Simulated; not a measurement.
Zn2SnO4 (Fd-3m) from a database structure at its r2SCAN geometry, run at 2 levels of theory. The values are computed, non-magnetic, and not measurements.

The PBE+SOC input:
```yaml
crystal:
  lattice:
    - [0.0, 4.319501607, 4.319501607]
    - [4.319501607, 0.0, 4.319501607]
    - [4.319501607, 4.319501607, 0.0]
  atoms:
    - { symbol: Zn, position: [0.125, 0.625, 0.625] }
    - { symbol: Zn, position: [0.625, 0.125, 0.625] }
    - { symbol: Zn, position: [0.625, 0.625, 0.125] }
    - { symbol: Zn, position: [0.625, 0.625, 0.625] }
    - { symbol: Sn, position: [0.0, 0.0, 0.0] }
    - { symbol: Sn, position: [0.25, 0.25, 0.25] }
    - { symbol: O, position: [0.3957690942, 0.8680769686, 0.8680769686] }
    - { symbol: O, position: [0.8680769686, 0.3957690942, 0.8680769686] }
    - { symbol: O, position: [0.8680769686, 0.8680769686, 0.3957690942] }
    - { symbol: O, position: [0.8680769686, 0.8680769686, 0.8680769686] }
    - { symbol: O, position: [0.8542309058, 0.3819230314, 0.3819230314] }
    - { symbol: O, position: [0.3819230314, 0.8542309058, 0.3819230314] }
    - { symbol: O, position: [0.3819230314, 0.3819230314, 0.8542309058] }
    - { symbol: O, position: [0.3819230314, 0.3819230314, 0.3819230314] }
kpoints:
  mp_grid: { grid: [6, 6, 6] }
  band_path:
    path:
      - [0.0, 0.0, 0.0]
      - [0.5, 0.0, 0.5]
      - [0.625, 0.25, 0.625]
      - [0.375, 0.375, 0.75]
      - [0.5, 0.5, 0.5]
      - [0.5, 0.25, 0.75]
    npoints: 1
hamiltonian:
  xc: pbe
scf:
  occupations: { method: fermi_dirac, width: 0.02 }
  n_extra_bands: 14
magnetization:
  noncollinear: true
  spin_orbit: true
output:
  forces: true
  stress: true
  eigenvalues: true
```

Main results, then, where recorded, the levels near the gap in eV from the Fermi energy (columns number the bands from 0), one row a point of the path (Γ, X, U, K, L, W):
```
Crystal: 14 atoms, lattice volume = 161.187 Å³
Symmetry: 48 space group operations + 48 with time reversal
Magnetic group: BNS 227.129 (UNI 1631)
```
```
Basis set: ecut = 420 eV, 3143 PW (Γ)
k-points: 16 of 216
SCF converged after 10 iterations
Free energy (F): -29868.133709 eV
Fermi energy:    9.102162 eV
--- Forces (eV/Å), atoms counted from 1 ---
  atom   1  Zn      0.00000      0.00000      0.00000
  atom   2  Zn      0.00000      0.00000      0.00000
  atom   3  Zn      0.00000      0.00000      0.00000
  atom   4  Zn      0.00000      0.00000      0.00000
  atom   5  Sn      0.00000      0.00000      0.00000
  atom   6  Sn      0.00000      0.00000      0.00000
  atom   7  O     -0.09643      0.09643      0.09643
  atom   8  O       0.09643    -0.09643      0.09643
  atom   9  O       0.09643      0.09643    -0.09643
  atom  10  O     -0.09643    -0.09643    -0.09643
  atom  11  O       0.09643    -0.09643    -0.09643
  atom  12  O     -0.09643      0.09643    -0.09643
  atom  13  O     -0.09643    -0.09643      0.09643
  atom  14  O       0.09643      0.09643      0.09643
--- Stress (GPa, compression-positive) ---
        6.800052       0.000000       0.000000
        0.000000       6.800052       0.000000
        0.000000       0.000000       6.800052
  P = ⅓ Tr σ = 6.8001 GPa (68.001 kbar)
```
```tsv
band_118	band_119	band_120	band_121	band_122	band_123	band_124	band_125	band_126	band_127	band_128	band_129
-0.392	-0.392	-0.314	-0.314	-0.314	-0.314	0.275	0.275	2.630	2.630	4.287	4.287
-0.926	-0.926	-0.426	-0.426	-0.426	-0.426	3.461	3.461	3.461	3.461	5.850	5.850
-1.058	-1.058	-0.640	-0.640	-0.420	-0.420	3.359	3.359	3.502	3.502	5.060	5.060
-1.058	-1.058	-0.640	-0.640	-0.420	-0.420	3.359	3.359	3.502	3.502	5.060	5.060
-0.700	-0.700	-0.417	-0.417	-0.408	-0.408	2.607	2.607	2.924	2.924	5.573	5.573
-1.148	-1.148	-0.578	-0.578	-0.570	-0.570	3.495	3.495	3.497	3.497	5.246	5.246
```

With PBE+SOC the gap is 0.59 eV and direct, at Γ.

r2SCAN. Against the first input these blocks differ (the band path and keys that only write files left aside):
```yaml
hamiltonian:
  xc: r2scan
scf:
  occupations: { method: fixed }
  n_extra_bands: 7
```
(magnetization left out)

```
Basis set: ecut = 500 eV, 4111 PW (Γ)
k-points: 16 of 216
SCF converged after 8 iterations
Free energy (F): -29930.503951 eV
Fermi energy:    8.389017 eV
--- Forces (eV/Å), atoms counted from 1 ---
  atom   1  Zn      0.00000      0.00000      0.00000
  atom   2  Zn      0.00000      0.00000      0.00000
  atom   3  Zn      0.00000      0.00000      0.00000
  atom   4  Zn      0.00000      0.00000      0.00000
  atom   5  Sn      0.00000      0.00000      0.00000
  atom   6  Sn      0.00000      0.00000      0.00000
  atom   7  O     -0.00054      0.00054      0.00054
  atom   8  O       0.00054    -0.00054      0.00054
  atom   9  O       0.00054      0.00054    -0.00054
  atom  10  O     -0.00054    -0.00054    -0.00054
  atom  11  O       0.00054    -0.00054    -0.00054
  atom  12  O     -0.00054      0.00054    -0.00054
  atom  13  O     -0.00054    -0.00054      0.00054
  atom  14  O       0.00054      0.00054      0.00054
--- Stress (GPa, compression-positive) ---
        0.013690       0.000000       0.000000
        0.000000       0.013690       0.000000
        0.000000       0.000000       0.013690
  P = ⅓ Tr σ = 0.0137 GPa (0.137 kbar)
```
```tsv
band_59	band_60	band_61	band_62	band_63	band_64
-0.084	0.000	0.000	1.109	3.579	5.380
-0.601	-0.114	-0.114	4.296	4.296	6.923
-0.741	-0.329	-0.104	4.196	4.348	6.012
-0.741	-0.329	-0.104	4.196	4.348	6.012
-0.395	-0.095	-0.095	3.438	3.791	6.597
-0.838	-0.259	-0.259	4.339	4.339	6.262
```

The r2SCAN gap is direct at Γ: 1.11 eV. The mean stress is close to zero (0.01 GPa).

Totals of different functionals, or with and without spin-orbit coupling, can't be compared.

Only the levels marked +SOC include spin-orbit coupling.

Timing: 5 timed runs behind this (inputs of 14 atoms) took 6.2 to 10 s of wall time each (median 7.4 s), on one NVIDIA H100 GPU, with 2 threads of AMD EPYC 7R13 (Zen 3). Of these: PBE band structure, 6.6 s; r2SCAN single point, 7.4 s; PBE relaxation, 8.3 s; r2SCAN relaxation, 10 s. Each time covers all that its run computed. The hosts were shared, and the program was a development build.
